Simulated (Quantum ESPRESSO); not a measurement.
NaTiO2:

```xyz
4
Lattice="1.5066 0.8698 5.3990 -1.5066 0.8698 5.3990 0.0000 -1.7397 5.3990" Properties=species:S:1:pos:R:3 pbc="T T T"
Ti    0.0000    0.0000    8.0986
Na    0.0000    0.0000    0.0000
O     0.0000    0.0000    3.8257
O     0.0000    0.0000   12.3714
```

The cell comes from a database or a generator and needn't be the stable form of this composition.

Base run:

| Property | Result |
| --- | --- |
| Program | Quantum ESPRESSO 7.5 |
| Functional | PBEsol |
| Potentials or basis | GBRV 1.5 PBEsol |
| Cutoff | 612 eV |
| Density cutoff | 4898 eV |
| k mesh | 8 × 8 × 8 |
| Occupations | fermi-dirac, width 0.05 eV |
| Spin | no spin polarisation |
| Hubbard terms | Ti d U = 1 eV |

Its results: band gap on the k mesh none (metal or under the smearing width); pressure -2.7 GPa; largest force 0.020 eV/Å.

Q: After a change of settings the same cell gave: band gap on the k mesh none (metal or under the smearing width); pressure 4.1 GPa; largest force 0.120 eV/Å. Which change was it?
A. hubbard terms from Ti d U = 1 eV to none
B. hubbard terms from Ti d U = 1 eV to Ti d U = 8 eV
C. hubbard terms from Ti d U = 1 eV to Ti d U = 5 eV

A: B.

Caveats: an odd number of electrons without spin polarisation forces a metal; a magnetic or distorted state may lie lower; U without spin polarisation on a metal has little footing.

Timing: 8 timed runs behind this (inputs of 4 atoms) took 2.2 to 2.9 min of wall time each (median 2.8 min), on 2 MPI ranks of Arm Neoverse V2. The hosts were shared with other jobs.
